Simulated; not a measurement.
**NbB2, one cell by several methods**

```xyz
3
Lattice="3.1111 0.0000 0.0000 -1.5555 2.6943 0.0000 0.0000 0.0000 3.3452" Properties=species:S:1:pos:R:3 pbc="T T T"
Nb    0.0000    0.0000    0.0000
B     0.0000    1.7962    1.6726
B     1.5555    0.8981    1.6726
```

Atoms are numbered in the order listed.

The cell is the one relaxed in the Materials Project (mp-450), not relaxed further here; entries there can be hypothetical.

Spin polarisation is left out, and whether a magnetic state lies lower isn't shown here.

Levels of theory: DFT, PBE, PAW with the program's default frozen-core files, scalar-relativistic; DFT, PBE, all-electron PAW with datasets made for the crystal, scalar-relativistic; DFT, PBE, all-electron LAPW, scalar-relativistic.

For PAW: a Γ-centred 12×12×10 k mesh, Fermi–Dirac smearing of 0.05 eV, cutoff 420 eV, no spin polarisation. The crystal-made all-electron datasets (AE datasets) take a cutoff of 320 eV at this cell. LAPW targets a basis error of 1 meV/atom. The runs share mesh, smearing and spin set-up. Plane-wave (PAW) pressures include the program's estimate of the Pulay term.

Stress and pressure are positive in compression.

Spin–orbit coupling is left out, which moves gradients at and beside heavy atoms by some per cent and at worst by a factor of two.

In a metal, gradients converge slowly with the k mesh: the values move by tens of per cent from one mesh to another, at times in sign, so only the comparison on one mesh counts.

Levels count from the Fermi level.

```tsv
quantity	PAW	AE datasets	LAPW
pressure (GPa)	-1.87	-1.88	-1.88
stress xx (GPa)	-1.63	-1.64	-1.64
stress zz (GPa)	-2.37	-2.34	-2.35
highest filled level at A (eV)	-1.158	-1.159	-1.158
highest filled level at M (eV)	-4.213	-4.214	-4.214
lowest empty level at M (eV)	0.292	0.292	0.292
highest filled level at K (eV)	-3.758	-3.759	-3.759
lowest empty level at K (eV)	0.014	0.014	0.014
field gradient Vzz at Nb1 (10²¹ V/m²)	4.67	4.65	–
```

PAW's pressure differs from the LAPW value by about 0.01 GPa or less. Datasets made for the crystal and LAPW share parts of one code, so their agreement isn't an independent check.

Timing: 3 timed runs behind this (inputs of 3 atoms) needed 18 to 32 s of wall time each, on one thread (processor not recorded). Launch command: `dft run input.yaml --threads 1 --pin off --max-ram 4096MiB --backend cpu --events-out ev --progress --plain --runs-dir out`. The program was a development build.
